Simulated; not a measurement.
Input and command of a calculation (plane waves; scalar-relativistic PAW potentials unless the input names others):

```yaml
crystal:
  lattice:
    - [3.1279917018, 0.0, 0.0]
    - [-1.5639958509, 2.7089202766, 0.0]
    - [0.0, 0.0, 3.4459705834]
  atoms:
    - { symbol: Hf, position: [0.0, 0.0, 0.0] }
    - { symbol: B, position: [0.3333333333, 0.6666666667, 0.5] }
    - { symbol: B, position: [0.6666666667, 0.3333333333, 0.5] }
basis:
  ecutwfc: 420
kpoints:
  mp_grid: { grid: [18, 18, 12], kspacing: 0.3 }
hamiltonian:
  xc: pbesol
scf:
  occupations: { method: fermi_dirac, width: 0.15 }
  max_iter: 75
output:
  forces: true
  eigenvalues: true
  stress: true
```

```bash
dft run input.yaml --threads 1 --pin off --max-ram 4096MiB --backend cpu --events-out ev --progress --plain --runs-dir out
```

Problem. What is wrong with this input?

Solution. The program refuses it, because of a mesh typed together with a spacing (kpoints.mp_grid.kspacing: not typed → 0.3). Without that key it is accepted.

Abridged log:
```
Error: invalid value for `kpoints.mp_grid.kspacing`: mutually exclusive with `grid` — set one or the other
```